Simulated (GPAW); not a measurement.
Runs of GPAW 26.7.0 on ZrS. The structure is cubic, space group Fm-3m (No. 225). The conventional cell has a = 5.250 Å, b = 5.250 Å, c = 5.250 Å, α = 90.00°, β = 90.00°, γ = 90.00°. Around Zr (site symmetry m-3m) lie 6 S at 2.62 Å. S (site symmetry m-3m) has 6 Zr at 2.62 Å as nearest neighbours. 

```csv
task,level,potentials or basis,spin,U,cell,k mesh,cutoff (eV),maxiter,optimizer,fmax,max steps,convergence,other keys,gap on the mesh (eV),pressure (GPa)
relaxation of cell and atoms,PBEsol,"PAW data sets generated in the run's folder for this functional, pw",off,-,relaxed,9 × 9 × 9,600,150,BFGS,0.02 eV/Å,60,density=1e-05 forces=0.0001,-,none,0.0
relaxation of cell and atoms,PBEsol,"PAW data sets generated in the run's folder for this functional, pw",off,-,relaxed to 20 GPa,9 × 9 × 9,600,150,BFGS,0.02 eV/Å,60,density=1e-05 forces=0.0001,-,none,20.0
relaxation of cell and atoms,PBEsol,"PAW data sets generated in the run's folder for this functional, pw",off,-,relaxed to 10 GPa,9 × 9 × 9,600,150,BFGS,0.02 eV/Å,60,density=1e-05 forces=0.0001,-,none,9.9
band structure,r2SCAN+U,"GPAW PAW data sets (gpaw-data 1.2.1), pw",off,Zr d U = 4 eV,as given,7 × 7 × 7,600,150,-,-,-,-,-,-,3.4
band structure,r2SCAN,"GPAW PAW data sets (gpaw-data 1.2.1), pw","SOC, no magnetisation",-,as given,7 × 7 × 7,600,150,-,-,-,-,-,-,-2.2
relaxation of cell and atoms,PBEsol,"PAW data sets generated in the run's folder for this functional, pw",off,-,relaxed to 2 GPa,9 × 9 × 9,600,150,BFGS,0.02 eV/Å,60,density=1e-05 forces=0.0001,-,none,2.0
relaxation of cell and atoms,PBEsol,"PAW data sets generated in the run's folder for this functional, pw",off,-,relaxed to 30 GPa,9 × 9 × 9,600,150,BFGS,0.02 eV/Å,60,density=1e-05 forces=0.0001,-,none,30.0
single point,LDA+U,"the program's PAW data sets (release 1.2.1) made for this functional, pw",off,Zr d U = 4.5 eV,as given,7 × 7 × 7,500,120,-,-,-,default,-,none,-3.8
relaxation of cell and atoms,PBEsol,"PAW data sets generated in the run's folder for this functional, pw",off,-,relaxed to 5 GPa,9 × 9 × 9,600,150,BFGS,0.02 eV/Å,60,density=1e-05 forces=0.0001,-,none,4.9
single point,PBE,"GPAW PAW data sets (gpaw-data 1.2.1), pw",off,-,as given,7 × 7 × 7,500,75,-,-,-,-,"several, not listed",none,(a)
```

Alike in all rows: smearing fermi-dirac 0.05 eV.

**Question.** Estimate the missing entries.

**Answer.** (a) -2.5.

Caveats: the real-space grid changes only in steps as the cell moves (some runs); the PAW data sets were made with another functional, which shifts forces and pressure a little (some runs); U without spin polarisation on a metal has little footing (some runs); the cutoff is short for stress and forces, so pressures can be off by a GPa or more (some runs); spin-orbit coupling was added after a scalar SCF, so levels and gaps hold it while energy, forces, pressure and moments don't (some runs); this program's spin-orbit splittings come out too wide for heavy elements (some runs).

A k mesh can miss the band edges, and rows without SOC leave out spin-orbit coupling on Zr.

A gap of «none» marks a metal or a gap under the smearing width.

Wall times with 2 atoms in the input: PBE single point, 6.5 s; LDA+U single point, 7.8 s; PBEsol cell relaxation (6 runs), 56 to 61 s each; r2SCAN+U band structure, 89 s; r2SCAN band structure, 1.8 min. They ran on one thread of Arm Neoverse V1 or Arm Neoverse V2. This isn't a like-for-like benchmark. The hosts were shared with other jobs.
